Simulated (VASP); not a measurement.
# What a plain VASP input misses: self-consistent run

Plain means here: the program's defaults. The error is the difference from a run with the tightest settings of the same material.

| Material | Functional | Tolerance | Stress: error (GPa) | Worst error over its tolerance |
|---|---|---|---|---|
| LiBr (I4mm) | RPBE | stress within 0.2 GPa | 0.15 | 0.73 |
| Tl (I4/mmm) | PBE | stress within 1 GPa | 1.4 | 1.4 |
| CaSe (I4mm) | PBE | stress within 0.2 GPa | 0.04 | 0.22 |
| PbI₂ (P3m1) | PBEsol | stress within 0.2 GPa | 0.20 | 0.991 |
| Ca (I4/mmm) | PBEsol | stress within 0.05 GPa | 0.158 | 3.2 |
| CdTe (Imm2) | LDA | stress within 0.2 GPa | 0.45 | 2.2 |
| Hf (I4/mmm) | revPBE | stress within 0.2 GPa | 2.74 | 14 |
| MoTe₂ (P3m1) | PBE | stress within 0.2 GPa | 1.70 | 8.5 |
| Ba (P6/mmm) | RPBE | stress within 1 GPa | 0.3 | 0.31 |
| K₂S (I4mm) | PBE | stress within 0.2 GPa | 0.45 | 2.2 |

6 of the 10 plain inputs miss the tolerance; the largest miss is Hf (I4/mmm), at 14 times it.

## A tuned input: Hf (I4/mmm), self-consistent run

RevPBE; PAW potentials Hf_pv (PBE set).

INCAR:
```
SYSTEM = Hf
GGA = RE
ISMEAR = -1
SIGMA = 0.05
LWAVE = .False.
LCHARG = .False.
ISIF = 2
PREC = SingleN
LASPH = .True.
LREAL = .False.
ALGO = Normal
EDIFF = 1E-6
NELM = 120
GGA_COMPAT = .False.
ENCUT = 380
NBANDS = 6
```

KPOINTS:
```
Automatic mesh
0
Gamma
  12 12 12
  0 0 0
```

POSCAR:
```
Hf
1.0
   -1.8050000000      1.8050000000      1.7869500000
    1.8050000000     -1.8050000000      1.7869500000
    1.8050000000      1.8050000000     -1.7869500000
Hf
1
Direct
    0.0000000000      0.0000000000      0.0000000000
```

Commands:
```
cat potpaw_PBE.64/Hf_pv/POTCAR > POTCAR
mpirun -np 1 vasp_std > vasp.out
```

Wall time of the runs: RPBE relaxation (2 runs), 11 min each; PBE relaxation (4 runs), 6 to 22 min each; revPBE relaxation, 15 min; LDA relaxation (2 atoms), 15 min; PBEsol relaxation (2 runs), 6.5 to 25 min each. They ran on one MPI rank of various AMD EPYC and Intel Xeon processors. This isn't a like-for-like benchmark. The hosts were shared with other jobs, which can slow a run.
